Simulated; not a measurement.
**What is wrong with this input? (Hf$_{3}$N$_{2}$)**

The input below was meant for crystalline Hf$_{3}$N$_{2}$, with PBEsol, plane waves and PAW.

```yaml
crystal:
  lattice:
    - [1.5994260774, 0.9234290764, 7.7548432223]
    - [-1.5994260774, 0.9234290764, 7.7548432223]
    - [0.0, -1.8468581527, 7.7548432223]
  atoms:
    - { symbol: Hf, position: [0.77941866, 0.77941866, 0.77941866] }
    - { symbol: Hf, position: [0.22058134, 0.22058134, 0.22058134] }
    - { symbol: Hf, position: [0.0, 0.0, 0.0] }
    - { symbol: "N", position: [0.61191553, 0.61191553, 0.61191553] }
    - { symbol: "N", position: [0.38808447, 0.38808447, 0.38808447] }
basis:
  ecutwfc: 420
kpoints:
  mp_grid: { grid: [12, 12, 12] }
hamiltonian:
  xc: pbesol
scf:
  occupations: { method: gaussian, width: 0.1 }
  n_extra_bands: 0
output:
  forces: true
  stress: true
  eigenvalues: true
```

Command:

```bash
dft run input.yaml --threads 1 --pin off --max-ram 2560MiB --backend cpu --events-out ev --progress --plain --runs-dir out
```

The program printed:

```text
Error: inconsistent input (scf.n_extra_bands, scf.occupations.method): n_bands = 44 leaves no empty band above the 44 bands per channel that the deck's 88 electrons occupy, and the occupations search for the Fermi level (a smearing at a finite width, or tetrahedra): a level found among occupied bands alone can fill a metal as an insulator …
```

**Question.** Name the fault and the cure.

**Answer.** The fault is no empty bands beside a smearing. A smearing spreads electrons over states above the Fermi level, and these must be among the bands solved. The cure is more bands.

Mended input, as a difference:

```diff
 scf:
-  n_extra_bands: 0
```

The mended run converges, with a pressure of -2.17 GPa, a largest force of 0.234 eV/Å, no gap.

Time of the mended run: 25 s on 1 thread of Oxide Virtual Turin-like Processor (Zen 5), on a shared host, peak memory 0.74 GiB.